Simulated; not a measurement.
## Relaxing W$_{3}$N$_{4}$

Level of theory: DFT PBE, scalar-relativistic, plane waves, PAW. Settings: 420 eV cutoff, 8×8×8 k-mesh, Gaussian smearing of 0.10 eV, no spin polarisation.

What was changed: relaxed at -3 GPa.

Spin–orbit coupling is left out, which can shift energies with elements as heavy as these.

Command:

```bash
dft run input.yaml --threads 2 --pin off --max-ram 5120MiB --backend cpu --events-out ev --progress --plain --runs-dir out
```

Input:

```yaml
crystal:
  lattice:
    - [4.2560380137, 0.0, 0.0]
    - [0.0, 4.2560380137, 0.0]
    - [0.0, 0.0, 4.2560380137]
  atoms:
    - { symbol: W, position: [0.5, 0.5, 0.0] }
    - { symbol: W, position: [0.0, 0.5, 0.5] }
    - { symbol: W, position: [0.5, 0.0, 0.5] }
    - { symbol: "N", position: [0.5, 0.5, 0.5] }
    - { symbol: "N", position: [0.5, 0.0, 0.0] }
    - { symbol: "N", position: [0.0, 0.5, 0.0] }
    - { symbol: "N", position: [0.0, 0.0, 0.5] }
basis:
  ecutwfc: 420
kpoints:
  mp_grid: { grid: [8, 8, 8] }
hamiltonian:
  xc: pbe
scf:
  occupations: { method: gaussian, width: 0.1 }
output:
  forces: true
  stress: true
  eigenvalues: true
relax:
  adjacent_minimum: "off"
  f_tol: 0.008
  max_steps: 50
  cell: { stress_tol: 0.08, p_target: -3.0 }
```

F is the free energy. Steps run on the plane waves of an earlier cell, but the last one, and at times one on the way, on a freshly chosen basis, so a repeated geometry can differ a little in energy. The relaxation lowers the enthalpy F + PV at the target pressure, so F itself can rise.

Steps:

```csv
step,F − F(1) (eV),largest force component (eV/Å),V (Å³/atom),P (GPa)
1,0.0000,0.000,11.013,-9.17
2,-0.0678,0.000,10.744,-1.07
3,-0.0606,0.000,10.807,-3.06
4,-0.0560,0.000,10.807,-3.16
5,-0.0568,0.000,10.802,-3.00
6,-0.0568,0.000,10.802,-3.00
```

Relaxed structure:

```cif
data_structure
_symmetry_space_group_name_H-M 'P 1'
_symmetry_Int_Tables_number 1
_cell_length_a 4.2286
_cell_length_b 4.2286
_cell_length_c 4.2286
_cell_angle_alpha 90.000
_cell_angle_beta 90.000
_cell_angle_gamma 90.000
_cell_volume 75.61
loop_
_atom_site_label
_atom_site_type_symbol
_atom_site_fract_x
_atom_site_fract_y
_atom_site_fract_z
_atom_site_occupancy
W1 W 0.50000 0.50000 0.00000 1
W2 W 0.00000 0.50000 0.50000 1
W3 W 0.50000 0.00000 0.50000 1
N1 N 0.50000 0.50000 0.50000 1
N2 N 0.50000 0.00000 0.00000 1
N3 N 0.00000 0.50000 0.00000 1
N4 N 0.00000 0.00000 0.50000 1
```

The structure is cubic, space group Pm-3m (No. 221). The conventional cell has a = 4.229 Å, b = 4.229 Å, c = 4.229 Å, α = 90.00°, β = 90.00°, γ = 90.00°. W (site symmetry 4/mmm) is surrounded by 6 N at 2.11 Å. N (site symmetry m-3m) has 6 W at 2.11 Å as nearest neighbours. Around N (site symmetry 4/mmm) lie 4 W at 2.11 Å.

The run converged. It took 39 s on 2 threads of Intel(R) Xeon(R) Platinum 8259CL CPU @ 2.50GHz (Skylake/Cascade Lake), on a shared host, peak memory 0.46 GiB.